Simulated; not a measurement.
LaS, one cell by several methods

```xyz
2
Lattice="0.0000 2.9210 2.9210 2.9210 0.0000 2.9210 2.9210 2.9210 0.0000" Properties=species:S:1:pos:R:3 pbc="T T T"
La    0.0000    0.0000    0.0000
S     2.9210    2.9210    2.9210
```

Atoms are numbered in the order listed.

Conventional cell: a = 5.842 Å, b = 5.842 Å, c = 5.842 Å, α = 90.00°, β = 90.00°, γ = 90.00°. La (atom 1) is surrounded by 6 S at 2.92 Å. S (atom 2) has 6 La at 2.92 Å as nearest neighbours.

The cell is COD entry 9008660, as deposited and not checked against the literature; nothing was relaxed. It is an old determination, and later ones may differ.

Spin–orbit coupling is left out, though it moves levels of the heavy atoms by tenths of an eV or more.

Methods: DFT, PBE, PAW with the program's default frozen-core files, scalar-relativistic; DFT, PBE, all-electron PAW with datasets made for the crystal, scalar-relativistic; DFT, PBE, all-electron LAPW, scalar-relativistic.

For PAW: a Γ-centred 9×9×9 k mesh, Fermi–Dirac smearing of 0.03 eV, cutoff 420 eV, no spin polarisation. The crystal-made all-electron datasets (AE datasets) take a cutoff of 280 eV at this cell. LAPW targets a basis error of 0.5 meV/atom. The runs share mesh, smearing and spin set-up. Plane-wave (PAW) pressures include the program's estimate of the Pulay term.

Stress and pressure are positive in compression.

Levels count from the Fermi level.

| quantity | PAW | AE datasets | LAPW |
| --- | --- | --- | --- |
| pressure (GPa) | 1.71 | 1.74 | 1.74 |
| highest filled level at K (eV) | -0.486 | -0.487 | -0.487 |
| lowest empty level at K (eV) | 1.453 | 1.457 | 1.458 |
| highest filled level at X (eV) | -1.863 | -1.864 | -1.864 |
| lowest empty level at X (eV) | 1.681 | 1.686 | 1.686 |
| highest filled level at Γ (eV) | -3.266 | -3.267 | -3.267 |
| lowest empty level at Γ (eV) | 0.212 | 0.211 | 0.211 |

PAW's pressure differs from the LAPW value by -0.03 GPa. Datasets made for the crystal and LAPW share parts of one code, so their agreement isn't an independent check.

Timing: 3 timed runs behind this (inputs of 2 atoms) needed 13 to 15 s of wall time each, on one thread (processor not recorded). Launch command: `dft run input.yaml --threads 1 --pin off --max-ram 2048MiB --backend cpu --events-out ev --progress --plain --runs-dir out`. The program was a development build.
